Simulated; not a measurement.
BeCo: levels along high-symmetry lines

```xyz
2
Lattice="2.5718 0.0000 0.0000 0.0000 2.5718 0.0000 0.0000 0.0000 2.5718" Properties=species:S:1:pos:R:3 pbc="T T T"
Be    0.0000    0.0000    0.0000
Co    1.2859    1.2859    1.2859
```

Atom numbers follow the list: Be1, Co2.

Structure from Materials Project entry mp-2773 (possibly hypothetical), not relaxed further.

The magnetic state is the one reached from the start moments; no search over orders was made, so it needn't be the ground state.

These are results of an electronic-structure code, DFT, LDA, all-electron LAPW, scalar-relativistic, not measurements.

Sampling and basis: a Γ-centred 13×13×13 k mesh, Fermi–Dirac smearing of 0.03 eV, basis error target 0.5 meV/atom, spin-polarised from start moments Co2 -2 μB, ending with a cell moment of -0.38 μB.

Points in fractions of the reciprocal vectors of this cell: Γ (0, 0, 0), X (0, 0.5, 0), M (0.5, 0.5, 0), R (0.5, 0.5, 0.5). The path joins them by straight lines in the order Γ–X–M–Γ–R–X–R–M; legs that retrace an earlier one aren't tabulated. Energies are in eV from the Fermi level.

(1) List the spin-down levels at Γ between -5 and 5 eV.

(2) List the spin-up levels at M between -5 and 5 eV.

(3) List the spin-up levels at X between -5 and 5 eV.

(4) What is the band gap?

## Answers

(1) -2.95 (×2), -0.21 (×3).

(2) -4.16, -2.27, -1.32 (×2), -0.59 (×2), 0.85.

(3) -4.08, -2.15, -1.10 (×2), 0.33, 1.63.

(4) none: bands cross the Fermi level, a metal.

Run time: the run behind this (2 atoms in its input) took 32 s on one thread of Arm Neoverse V2. Launch command: `dft run input.yaml --threads 1 --pin off --max-ram 3072MiB --backend cpu --events-out ev --progress --plain --runs-dir out`. The host was shared with other jobs. The program was a development build.
